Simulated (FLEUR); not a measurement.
# Nb (Im-3m) in FLEUR: further runs

Runs on Nb. Level: SCAN. Tasks: band structure, equation of state.

Program: FLEUR MaX-R8.1 (later development tree). These are calculated values, not measurements. Logs are shortened: lines on timing, memory, paths and dates and some standing lists are left out, and cuts for length are marked.

**Experimental background.**

From “Pressure effects on the electronic structure and superconductivity of (TaNb)0.67(HfZrTi)0.33 high entropy alloy”, 2019, arxiv:1910.08312, for a bulk crystal of Nb: bulk modulus 169 GPa.

How close the calculation comes is told below.

## Step 1: The structure

It takes space group Im-3m (No. 229, cubic). Conventional cell: a = 3.328 Å, b = 3.328 Å, c = 3.328 Å, α = 90.00°, β = 90.00°, γ = 90.00°. Nb (site symmetry m-3m) is surrounded by 8 Nb at 2.88 Å.

## Step 2: Band structure, SCAN

File inp.xml:

```xml
<?xml version="1.0" encoding="UTF-8" standalone="no"?>
<fleurInput fleurInputVersion="0.39">
   <comment>
      Nb                                                                                                  
   </comment>
   <calculationSetup>
      <cutoffs Kmax="4.1" Gmax="12.7" GmaxXC="12.7" numbands="0"/>
      <scfLoop itmax="80" minDistance="0.0001" maxIterBroyd="30" imix="Anderson" alpha="0.05" precondParam="0.0" spinf="2.0" sdNocoIR="T"/>
      <coreElectrons ctail="F" frcor="F" kcrel="0" coretail_lmax="0"/>
      <xcFunctional name="LibXC" relativisticCorrections="F">
         <LibXCName exchange="mgga_x_scan" correlation="mgga_c_scan"/>
         <AuxGGA exchange="117" correlation="130"/>
      </xcFunctional>
      <magnetism jspins="1"/>
      <soc l_soc="F" theta="0.0" phi="0.0" spav="F"/>
      <expertModes spex="0" secvar="F"/>
      <geometryOptimization l_f="F" forcealpha="1.0" forcemix="BFGS" epsdisp="0.00001" epsforce="0.00001"/>
      <ldaU l_linMix="F" mixParam="0.05" spinf="1.0"/>
   </calculationSetup>
   <cell>
      <bzIntegration valenceElectrons="13.0" mode="hist" fermiSmearingEnergy="0.00183747">
         <kPointListSelection listName="default-1"/>
         <!-- k-points included here -->
         <xi:include xmlns:xi="http://www.w3.org/2001/XInclude" href="kpts.xml"> </xi:include>
      </bzIntegration>
      <!-- symmetry operations included here -->
      <xi:include xmlns:xi="http://www.w3.org/2001/XInclude" href="sym.xml"> </xi:include>
      <bulkLattice scale="1.0">
         <bravaisMatrix>
            <row-1>   -3.1444097850281700     3.1444097850281700     3.1444097850281700</row-1>
            <row-2>    3.1444097850281700    -3.1444097850281700     3.1444097850281700</row-2>
            <row-3>    3.1444097850281700     3.1444097850281700    -3.1444097850281700</row-3>
         </bravaisMatrix>
      </bulkLattice>
   </cell>
   <atomSpecies>
      <species name="Niobium (Nb)" element="Nb" atomicNumber="41">
         <mtSphere radius="2.52" gridPoints="833" logIncrement="0.015"/>
         <atomicCutoffs lmax="10" lnonsphr="10"/>
         <electronConfig flipSpins="F">
            <coreConfig>(1s1/2) (2s1/2) (2p1/2) (2p3/2) (3s1/2) (3p1/2) (3p3/2) (3d3/2) (3d5/2)</coreConfig>
            <valenceConfig>(4s1/2) (4p1/2) (4p3/2) (5s1/2) (4d3/2) (4d5/2)</valenceConfig>
            <stateOccupation state="(5s1/2)" spinUp="0.500000" spinDown="0.500000"/>
            <stateOccupation state="(4d3/2)" spinUp="0.800000" spinDown="0.800000"/>
            <stateOccupation state="(4d5/2)" spinUp="1.200000" spinDown="1.200000"/>
         </electronConfig>
         <energyParameters s="5" p="5" d="4" f="4"/>
         <lo type="SCLO" l="0" n="4" eDeriv="0"/>
         <lo type="SCLO" l="1" n="4" eDeriv="0"/>
         <lo type="SCLO" l="1" n="4" eDeriv="1"/>
         <lo type="SCLO" l="2" n="4" eDeriv="2"/>
         <lo type="SCLO" l="3" n="4" eDeriv="2"/>
      </species>
   </atomSpecies>
   <atomGroups>
      <atomGroup species="Niobium (Nb)">
         <relPos label="                   1">.0000000000 .0000000000 .0000000000</relPos>
         <force calculate="T" relaxXYZ="TTT"/>
      </atomGroup>
   </atomGroups>
   <output dos="F" band="F" slice="F">
      <checks vchk="F" cdinf="F"/>
      <bandDOS minEnergy="-.5*Htr" maxEnergy="0.5*Htr" sigma="0.015" storeEVData="T"/>
      <vacuumDOS vacdos="F" integ="F" star="F" nstars="0" locx1="0.0" locy1="0.0" locx2="0.0" locy2="0.0" nstm="0" tworkf="0.0"/>
      <unfoldingBand unfoldBand="F" supercellX="1" supercellY="1" supercellZ="1"/>
      <plotting iplot="0" polar="F">
         <plot TwoD="T" vec1="  1.0  0.0  0.0" vec2="  0.0  1.0  0.0" vec3="  0.0  0.0  1.0" zero="  0.0  0.0  0.0" file="plot"/>
      </plotting>
      <chargeDensitySlicing numkpt="0" minEigenval="0.0" maxEigenval="0.0" nnne="0" pallst="F"/>
      <specialOutput eonly="F"/>
      <moessbauerParams electricFieldGradient="T" isomerShift="T" coreHyperfine="T" valenceHyperfine="T"/>
      <magneticCircularDichroism mcd="F" energyLo="-10.0" energyUp="0.0"/>
   </output>
  <!-- We include the file relax.xml here to enable relaxations (see documentation) -->
  <xi:include xmlns:xi="http://www.w3.org/2001/XInclude" href="relax.xml"> <xi:fallback/> </xi:include>
</fleurInput>
```

File crystal.txt:

```
Nb
&input cartesian=F /
-1.6639500000  1.6639500000  1.6639500000
1.6639500000  -1.6639500000  1.6639500000
1.6639500000  1.6639500000  -1.6639500000
1.8897261246
1.0 1.0 1.0

1
41 0.0000000000  0.0000000000  0.0000000000

&kpt div1=11 div2=11 div3=11 gamma=T /
```

File inp.xml (bands):

```
<?xml version="1.0" encoding="UTF-8" standalone="no"?>
<fleurInput fleurInputVersion="0.39">
   <comment>
      Nb                                                                                                  
   </comment>
   <calculationSetup>
      <cutoffs Kmax="4.1" Gmax="12.7" GmaxXC="12.7" numbands="0"/>
      <scfLoop itmax="80" minDistance="0.0001" maxIterBroyd="30" imix="Anderson" alpha="0.05" precondParam="0.0" spinf="2.0" sdNocoIR="T"/>
      <coreElectrons ctail="F" frcor="F" kcrel="0" coretail_lmax="0"/>
      <xcFunctional name="LibXC" relativisticCorrections="F">
         <LibXCName exchange="mgga_x_scan" correlation="mgga_c_scan"/>
         <AuxGGA exchange="117" correlation="130"/>
      </xcFunctional>
      <magnetism jspins="1"/>
      <soc l_soc="F" theta="0.0" phi="0.0" spav="F"/>
      <expertModes spex="0" secvar="F"/>
      <geometryOptimization l_f="F" forcealpha="1.0" forcemix="BFGS" epsdisp="0.00001" epsforce="0.00001"/>
      <ldaU l_linMix="F" mixParam="0.05" spinf="1.0"/>
   </calculationSetup>
   <cell>
      <bzIntegration valenceElectrons="13.0" mode="hist" fermiSmearingEnergy="0.00183747">
         <kPointListSelection listName="path-1"/>
         <!-- k-points included here -->
         <xi:include xmlns:xi="http://www.w3.org/2001/XInclude" href="kpts.xml"> </xi:include>
      </bzIntegration>
      <!-- symmetry operations included here -->
      <xi:include xmlns:xi="http://www.w3.org/2001/XInclude" href="sym.xml"> </xi:include>
      <bulkLattice scale="1.0">
         <bravaisMatrix>
            <row-1>   -3.1444097850281700     3.1444097850281700     3.1444097850281700</row-1>
            <row-2>    3.1444097850281700    -3.1444097850281700     3.1444097850281700</row-2>
            <row-3>    3.1444097850281700     3.1444097850281700    -3.1444097850281700</row-3>
         </bravaisMatrix>
      </bulkLattice>
   </cell>
   <atomSpecies>
      <species name="Niobium (Nb)" element="Nb" atomicNumber="41">
         <mtSphere radius="2.52" gridPoints="833" logIncrement="0.015"/>
         <atomicCutoffs lmax="10" lnonsphr="10"/>
         <electronConfig flipSpins="F">
            <coreConfig>(1s1/2) (2s1/2) (2p1/2) (2p3/2) (3s1/2) (3p1/2) (3p3/2) (3d3/2) (3d5/2)</coreConfig>
            <valenceConfig>(4s1/2) (4p1/2) (4p3/2) (5s1/2) (4d3/2) (4d5/2)</valenceConfig>
            <stateOccupation state="(5s1/2)" spinUp="0.500000" spinDown="0.500000"/>
            <stateOccupation state="(4d3/2)" spinUp="0.800000" spinDown="0.800000"/>
            <stateOccupation state="(4d5/2)" spinUp="1.200000" spinDown="1.200000"/>
         </electronConfig>
         <energyParameters s="5" p="5" d="4" f="4"/>
         <lo type="SCLO" l="0" n="4" eDeriv="0"/>
         <lo type="SCLO" l="1" n="4" eDeriv="0"/>
         <lo type="SCLO" l="1" n="4" eDeriv="1"/>
         <lo type="SCLO" l="2" n="4" eDeriv="2"/>
         <lo type="SCLO" l="3" n="4" eDeriv="2"/>
      </species>
   </atomSpecies>
   <atomGroups>
      <atomGroup species="Niobium (Nb)">
         <relPos label="                   1">.0000000000 .0000000000 .0000000000</relPos>
         <force calculate="T" relaxXYZ="TTT"/>
      </atomGroup>
   </atomGroups>
   <output dos="F" band="T" slice="F">
      <checks vchk="F" cdinf="F"/>
      <bandDOS minEnergy="-.5*Htr" maxEnergy="0.5*Htr" sigma="0.015" storeEVData="T"/>
      <vacuumDOS vacdos="F" integ="F" star="F" nstars="0" locx1="0.0" locy1="0.0" locx2="0.0" locy2="0.0" nstm="0" tworkf="0.0"/>
      <unfoldingBand unfoldBand="F" supercellX="1" supercellY="1" supercellZ="1"/>
      <plotting iplot="0" polar="F">
         <plot TwoD="T" vec1="  1.0  0.0  0.0" vec2="  0.0  1.0  0.0" vec3="  0.0  0.0  1.0" zero="  0.0  0.0  0.0" file="plot"/>
      </plotting>
      <chargeDensitySlicing numkpt="0" minEigenval="0.0" maxEigenval="0.0" nnne="0" pallst="F"/>
      <specialOutput eonly="F"/>
      <moessbauerParams electricFieldGradient="T" isomerShift="T" coreHyperfine="T" valenceHyperfine="T"/>
      <magneticCircularDichroism mcd="F" energyLo="-10.0" energyUp="0.0"/>
   </output>
  <!-- We include the file relax.xml here to enable relaxations (see documentation) -->
  <xi:include xmlns:xi="http://www.w3.org/2001/XInclude" href="relax.xml"> <xi:fallback/> </xi:include>
</fleurInput>
```

Potentials or basis: all-electron, FLAPW.

On the command line:

```console
$ inpgen -f crystal.txt -profile fastHighL
$ # inp.xml edited to the form shown
$ fleur_MPI
$ fleur_MPI   # second run, on inp.xml (bands)
```

The program printed:

```text
Welcome to FLEUR        (www.flapw.de)
      MaX-Release 8.1          (www.max-centre.eu)
 func_ids         267         263         267         263
 MetaGGA potential functional detected - V_tau will be computed
 Auxiliary Potential for radial basis: exchange=         117  correlation=         130
The functional 'SCAN exchange of Sun, Ruzsinszky, and Perdew' is an exchange functional, it belongs to the 'MGGA' family and is defined in the reference(s):
[1] J. Sun, A. Ruzsinszky, and J. P. Perdew.,  Phys. Rev. Lett. 115, 036402 (2015)
The functional 'SCAN correlation of Sun, Ruzsinszky, and Perdew' is a correlation functional, it belongs to the 'MGGA' family and is defined in the reference(s):
[1] J. Sun, A. Ruzsinszky, and J. P. Perdew.,  Phys. Rev. Lett. 115, 036402 (2015)
 Using same functional for VXC and EXC

 ========== k-point set info ==========
 Selected k-point list: default-1
 k-point list type: mesh
 11 x 11 x 11
 Number of k points: 56

 ------------Calculation Setup---------------------------
 Number of MPI-tasks      :            1
 Number of PE/node        :            1
 Number of OMP-threads    :            1
 Most efficient MPI parallelization for:
           1           2           4           7           8          14          28          56
 Additional eigenvalue parallelization possible
 Number of basis functions:          185
 Approximate size of matrices (H+S) per k-point:         0.001 GB
 --------------------------------------------------------
The functional 'Hammer, Hansen, and Norskov' is an exchange functional, it belongs to the 'GGA' family and is defined in the reference(s):
[1] B. Hammer, L. B. Hansen, and J. K. Nørskov.,  Phys. Rev. B 59, 7413 (1999)
The functional 'Perdew, Burke & Ernzerhof' is a correlation functional, it belongs to the 'GGA' family and is defined in the reference(s):
[1] J. P. Perdew, K. Burke, and M. Ernzerhof.,  Phys. Rev. Lett. 77, 3865 (1996)
[2] J. P. Perdew, K. Burke, and M. Ernzerhof.,  Phys. Rev. Lett. 78, 1396 (1997)
 Using same functional for VXC and EXC
 Using auxiliary GGA potential for the first iteration of MetaGGA calculation.
 Reset of history
 Reset of history
 Iteration:     1   Distance:      29.06399287 me/bohr^3
The functional 'Hammer, Hansen, and Norskov' is an exchange functional, it belongs to the 'GGA' family and is defined in the reference(s):
[1] B. Hammer, L. B. Hansen, and J. K. Nørskov.,  Phys. Rev. B 59, 7413 (1999)
The functional 'Perdew, Burke & Ernzerhof' is a correlation functional, it belongs to the 'GGA' family and is defined in the reference(s):
[1] J. P. Perdew, K. Burke, and M. Ernzerhof.,  Phys. Rev. Lett. 77, 3865 (1996)
[2] J. P. Perdew, K. Burke, and M. Ernzerhof.,  Phys. Rev. Lett. 78, 1396 (1997)
 Using same functional for VXC and EXC
 Iteration:     2   Distance:      27.49583690 me/bohr^3
The functional 'Hammer, Hansen, and Norskov' is an exchange functional, it belongs to the 'GGA' family and is defined in the reference(s):
[1] B. Hammer, L. B. Hansen, and J. K. Nørskov.,  Phys. Rev. B 59, 7413 (1999)
The functional 'Perdew, Burke & Ernzerhof' is a correlation functional, it belongs to the 'GGA' family and is defined in the reference(s):
[1] J. P. Perdew, K. Burke, and M. Ernzerhof.,  Phys. Rev. Lett. 77, 3865 (1996)
[2] J. P. Perdew, K. Burke, and M. Ernzerhof.,  Phys. Rev. Lett. 78, 1396 (1997)
 Using same functional for VXC and EXC
 Iteration:     3   Distance:      26.04536747 me/bohr^3
The functional 'Hammer, Hansen, and Norskov' is an exchange functional, it belongs to the 'GGA' family and is defined in the reference(s):
[1] B. Hammer, L. B. Hansen, and J. K. Nørskov.,  Phys. Rev. B 59, 7413 (1999)
The functional 'Perdew, Burke & Ernzerhof' is a correlation functional, it belongs to the 'GGA' family and is defined in the reference(s):
[1] J. P. Perdew, K. Burke, and M. Ernzerhof.,  Phys. Rev. Lett. 77, 3865 (1996)
[2] J. P. Perdew, K. Burke, and M. Ernzerhof.,  Phys. Rev. Lett. 78, 1396 (1997)
 Using same functional for VXC and EXC
 Iteration:     4   Distance:       7.35649908 me/bohr^3
The functional 'Hammer, Hansen, and Norskov' is an exchange functional, it belongs to the 'GGA' family and is defined in the reference(s):
[1] B. Hammer, L. B. Hansen, and J. K. Nørskov.,  Phys. Rev. B 59, 7413 (1999)
The functional 'Perdew, Burke & Ernzerhof' is a correlation functional, it belongs to the 'GGA' family and is defined in the reference(s):
[1] J. P. Perdew, K. Burke, and M. Ernzerhof.,  Phys. Rev. Lett. 77, 3865 (1996)
[2] J. P. Perdew, K. Burke, and M. Ernzerhof.,  Phys. Rev. Lett. 78, 1396 (1997)
 Using same functional for VXC and EXC
 Iteration:     5   Distance:       7.34778960 me/bohr^3
The functional 'Hammer, Hansen, and Norskov' is an exchange functional, it belongs to the 'GGA' family and is defined in the reference(s):
[... 60 lines left out ...]
 Using same functional for VXC and EXC
 Iteration:    14   Distance:       0.00134057 me/bohr^3
The functional 'Hammer, Hansen, and Norskov' is an exchange functional, it belongs to the 'GGA' family and is defined in the reference(s):
[1] B. Hammer, L. B. Hansen, and J. K. Nørskov.,  Phys. Rev. B 59, 7413 (1999)
The functional 'Perdew, Burke & Ernzerhof' is a correlation functional, it belongs to the 'GGA' family and is defined in the reference(s):
[1] J. P. Perdew, K. Burke, and M. Ernzerhof.,  Phys. Rev. Lett. 77, 3865 (1996)
[2] J. P. Perdew, K. Burke, and M. Ernzerhof.,  Phys. Rev. Lett. 78, 1396 (1997)
 Using same functional for VXC and EXC
 Iteration:    15   Distance:       0.00017826 me/bohr^3
The functional 'Hammer, Hansen, and Norskov' is an exchange functional, it belongs to the 'GGA' family and is defined in the reference(s):
[1] B. Hammer, L. B. Hansen, and J. K. Nørskov.,  Phys. Rev. B 59, 7413 (1999)
The functional 'Perdew, Burke & Ernzerhof' is a correlation functional, it belongs to the 'GGA' family and is defined in the reference(s):
[1] J. P. Perdew, K. Burke, and M. Ernzerhof.,  Phys. Rev. Lett. 77, 3865 (1996)
[2] J. P. Perdew, K. Burke, and M. Ernzerhof.,  Phys. Rev. Lett. 78, 1396 (1997)
 Using same functional for VXC and EXC
 Iteration:    16   Distance:       0.00014616 me/bohr^3
The functional 'Hammer, Hansen, and Norskov' is an exchange functional, it belongs to the 'GGA' family and is defined in the reference(s):
[1] B. Hammer, L. B. Hansen, and J. K. Nørskov.,  Phys. Rev. B 59, 7413 (1999)
The functional 'Perdew, Burke & Ernzerhof' is a correlation functional, it belongs to the 'GGA' family and is defined in the reference(s):
[1] J. P. Perdew, K. Burke, and M. Ernzerhof.,  Phys. Rev. Lett. 77, 3865 (1996)
[2] J. P. Perdew, K. Burke, and M. Ernzerhof.,  Phys. Rev. Lett. 78, 1396 (1997)
 Using same functional for VXC and EXC
 Iteration:    17   Distance:       0.00001922 me/bohr^3

 ********************************************************************
 Run finished successfully
 Stop message:
   all done
 ********************************************************************
```

Wall time 16 s (1 thread of Intel Xeon 6975P-C (Granite Rapids), shared host); peak memory 0.08 GiB.

What came out:

```
Free energy                                           : -103974.1698 eV
Band gap along the path                               : none (metal or under the smearing width)
Valence electrons inside the program's atomic spheres : Nb 11.04 (radii Nb 2.52 bohr)
```

Levels at the corners of the path, in eV from the Fermi level:
```tsv
point	band 2	band 3	band 4	band 5	band 6	band 7	band 8	band 9	band 10	band 11
Γ	-30.71	-30.71	-30.71	-6.20	0.44	0.44	0.44	3.57	3.57	14.75
H	-31.65	-31.65	-31.65	-3.65	-3.65	5.80	5.80	5.80	9.19	9.19
N	-32.07	-31.14	-30.73	-3.77	-1.64	2.20	3.54	4.28	6.59	12.05
Γ	-30.71	-30.71	-30.71	-6.20	0.44	0.44	0.44	3.57	3.57	14.75
P	-31.40	-31.40	-31.40	-1.13	-1.13	-1.13	4.42	4.42	9.66	12.24
H	-31.65	-31.65	-31.65	-3.65	-3.65	5.80	5.80	5.80	9.19	9.19
P	-31.40	-31.40	-31.40	-1.13	-1.13	-1.13	4.42	4.42	9.66	12.24
N	-32.07	-31.14	-30.73	-3.77	-1.64	2.20	3.54	4.28	6.59	12.05
```

Core levels (eV from the Fermi level):
```tsv
atom	levels
1 Nb	1s1/2 -18797.1, 2s1/2 -2625.4, 2p1/2 -2408.6, 2p3/2 -2312.8, 3s1/2 -434.8, 3p1/2 -353.2, 3p3/2 -337.7, 3d3/2 -193.8, 3d5/2 -190.9
```

Caveat: the meta-GGA is that of a development version, with a GGA for the radial functions and cores and without core tails.

## Step 3: Equation of state, SCAN, 17.32 Å³/atom (volume scaled by 0.94)

inp.xml: that of step 2 with these lines changed.

```diff
@@ -27,3 +27,3 @@
       <xi:include xmlns:xi="http://www.w3.org/2001/XInclude" href="sym.xml"> </xi:include>
-      <bulkLattice scale="1.0">
+      <bulkLattice scale="0.9795861087">
          <bravaisMatrix>
@@ -37,3 +37,3 @@
       <species name="Niobium (Nb)" element="Nb" atomicNumber="41">
-         <mtSphere radius="2.52" gridPoints="833" logIncrement="0.015"/>
+         <mtSphere radius="2.47" gridPoints="833" logIncrement="0.015"/>
          <atomicCutoffs lmax="10" lnonsphr="10"/>
```

Potentials or basis: all-electron, FLAPW.

On the command line:

```console
$ inpgen -f crystal.txt -profile fastHighL
$ # inp.xml edited to the form shown
$ fleur_MPI
```

It took 13 s on 1 thread of Intel Xeon 6975P-C (Granite Rapids), shared host; peak memory 0.08 GiB.

Results (log left out):

| Property | Result |
| --- | --- |
| Free energy | -103974.1605 eV |
| Band gap on the k mesh | none (metal or under the smearing width) |
| Valence electrons inside the program's atomic spheres | Nb 11.01 (radii Nb 2.47 bohr) |

Caveat: the meta-GGA is that of a development version, with a GGA for the radial functions and cores and without core tails.

## Step 4: Equation of state, SCAN, 17.69 Å³/atom (volume scaled by 0.96)

inp.xml: that of step 3 with these lines changed.

```diff
@@ -27,3 +27,3 @@
       <xi:include xmlns:xi="http://www.w3.org/2001/XInclude" href="sym.xml"> </xi:include>
-      <bulkLattice scale="0.9795861087">
+      <bulkLattice scale="0.9864848297">
          <bravaisMatrix>
```

On the command line:

```console
$ inpgen -f crystal.txt -profile fastHighL
$ # inp.xml edited to the form shown
$ fleur_MPI
```

It took 13 s on 1 thread of Intel Xeon 6975P-C (Granite Rapids), shared host; peak memory 0.08 GiB.

It converged, with:

* Free energy: -103974.1713 eV
* Band gap on the k mesh: none (metal or under the smearing width)
* Valence electrons inside the program's atomic spheres: Nb 10.97 (radii Nb 2.47 bohr)

Caveat: the meta-GGA is that of a development version, with a GGA for the radial functions and cores and without core tails.

## Step 5: Equation of state, SCAN, 18.43 Å³/atom

inp.xml: that of step 4 with these lines changed.

```diff
@@ -27,3 +27,3 @@
       <xi:include xmlns:xi="http://www.w3.org/2001/XInclude" href="sym.xml"> </xi:include>
-      <bulkLattice scale="0.9864848297">
+      <bulkLattice scale="1.0000000000">
          <bravaisMatrix>
```

On the command line:

```console
$ inpgen -f crystal.txt -profile fastHighL
$ # inp.xml edited to the form shown
$ fleur_MPI
```

It took 13 s on 1 thread of Intel Xeon 6975P-C (Granite Rapids), shared host; peak memory 0.08 GiB.

Results (log left out):

| Property | Result |
| --- | --- |
| Free energy | -103974.1668 eV |
| Band gap on the k mesh | none (metal or under the smearing width) |
| Valence electrons inside the program's atomic spheres | Nb 10.89 (radii Nb 2.47 bohr) |

Caveat: the meta-GGA is that of a development version, with a GGA for the radial functions and cores and without core tails.

(Part 1 of 2 ends here.)
